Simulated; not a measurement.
# YMoClO4: relaxing cell and atoms

Aim: in YMoClO4, a database structure at a slightly changed volume, relax cell and atoms, then read levels, charges and fields where it ends.

Method: DFT, PBE, no spin polarisation, plane waves, PAW.

## (1) The system as given

Symmetry: C2/m, No. 12, monoclinic system. Conventional cell: a = 10.234 Å, b = 7.237 Å, c = 6.844 Å, α = 90.00°, β = 107.13°, γ = 90.00°. Y (site symmetry m) has 6 O at 2.29 to 2.58 Å and 2 Cl at 2.71 to 2.75 Å as nearest neighbours. Cl (site symmetry m) has 2 Y at 2.71 to 2.75 Å as nearest neighbours. Around Mo (site symmetry m) lie 4 O at 1.74 to 1.79 Å. O (site symmetry m) has 1 Mo at 1.74 Å and 1 Y at 2.33 Å as nearest neighbours. O (site symmetry m) has 1 Mo at 1.75 Å and 1 Y at 2.32 Å as nearest neighbours. Around O (site symmetry 1) lie 1 Mo at 1.79 Å and 2 Y at 2.29 to 2.58 Å.

The coordinates stand in the input below.

It starts from an earlier solution of the starting cell (checkpoint.read).

## (2) The walk to rest

input.yaml

```yaml
crystal:
  lattice:
    - [5.116775, 3.618679, 0.0]
    - [5.116775, -3.618679, 0.0]
    - [2.015839, 0.0, -6.540385]
  atoms:
    - { symbol: "Y", position: [0.22105, 0.22105, 0.88962] }
    - { symbol: "Y", position: [0.77895, 0.77895, 0.11038] }
    - { symbol: Cl, position: [0.00979, 0.00979, 0.23778] }
    - { symbol: Cl, position: [0.99021, 0.99021, 0.76222] }
    - { symbol: Mo, position: [0.36315, 0.36315, 0.2692] }
    - { symbol: Mo, position: [0.63685, 0.63685, 0.7308] }
    - { symbol: O, position: [0.2958, 0.2958, 0.5338] }
    - { symbol: O, position: [0.7042, 0.7042, 0.4662] }
    - { symbol: O, position: [0.4583, 0.4583, 0.797] }
    - { symbol: O, position: [0.5417, 0.5417, 0.203] }
    - { symbol: O, position: [0.50958, 0.88778, 0.8468] }
    - { symbol: O, position: [0.11222, 0.49042, 0.1532] }
    - { symbol: O, position: [0.49042, 0.11222, 0.1532] }
    - { symbol: O, position: [0.88778, 0.50958, 0.8468] }
  symmetry: { tolerance: 0.0003 }
kpoints:
  mp_grid: { grid: [3, 3, 3], shift: [0, 0, 0] }
magnetization:
  spin_polarized: false
scf:
  occupations: { method: fermi_dirac }
  lower_state_search: "off"
hamiltonian:
  pseudopotentials: { kind: paw }
  xc: pbe
basis:
  ecutwfc: 420
  fft_grid_basis: typed
relax:
  max_steps: 40
  cell: { p_target: 0.0 }
output:
  forces: true
  stress: true
  eigenvalues: true
  populations: true
  elf: true
  write_potential: true
  volumetric_format: npy
  dos:
    e_range: [-12, 8]
    de: 0.05
    projected: { site_lists: { Cl: [Cl], Mo: [Mo], O: [O], "Y": ["Y"] } }
  bader: false
checkpoint:
  read: saved_state
```

On the command line:

```bash
$ dft run input.yaml --threads 2 --pin off --max-ram 3584MiB --backend cpu --events-out ev --progress --plain --runs-dir out
```

**Question.** What will these runs give? Wanted: moves; energy gained; largest move; cell; volume; pressure at the end; gap; least direct gap.

The runs gave:

| quantity | value |
| --- | --- |
| moves | 9 |
| energy gained | 2.5 meV/atom |
| largest move | 0.04 Å (Cl) |
| space group (0.01 Å), before / after | C2/m / C2/m |
| cell | a = 6.304 Å, b = 6.304 Å, c = 6.921 Å, α = 76.02°, β = 76.02°, γ = 70.95° |
| volume | 17.73 Å³/atom (+2.5 %) |
| pressure at the end | 0.00 GPa |
| formation energy (elements from separate runs) | -2.54 eV/atom |
| gap (mesh) | 2.76 eV, indirect |
| least direct gap | 3.04 eV |

What this shows: The volume grew by 2.5 %, and the largest move of an atom is 0.04 Å apart from the change of the cell; the energy fell by 2.5 meV per atom. The run held to 4 symmetry operations, so a lower structure without them is not ruled out. There is a gap of 2.76 eV, with the least direct gap at 3.04 eV; within 0.7 eV of the edges the states project mainly on Cl p (81 %) and O p (15 %) below and Mo d (53 %) and O p (32 %) above. A semilocal functional usually gives too small a gap. Against the elements' reference phases (Y hcp, Cl2 molecule, Mo bcc, O2 molecule; separate runs with the same functional) the formation energy is -2.54 eV per atom, a bound cell by that test. At the density minimum between Cl and O (3.08 Å) the ELF is 0.04 and the density 0.09 e/Å³, a closed-shell (ionic or weak) contact.

The run behind this (14 atoms in its input) took 84 s of wall time on 2 threads of Arm Neoverse V1. The host was shared, and the program was a development build.
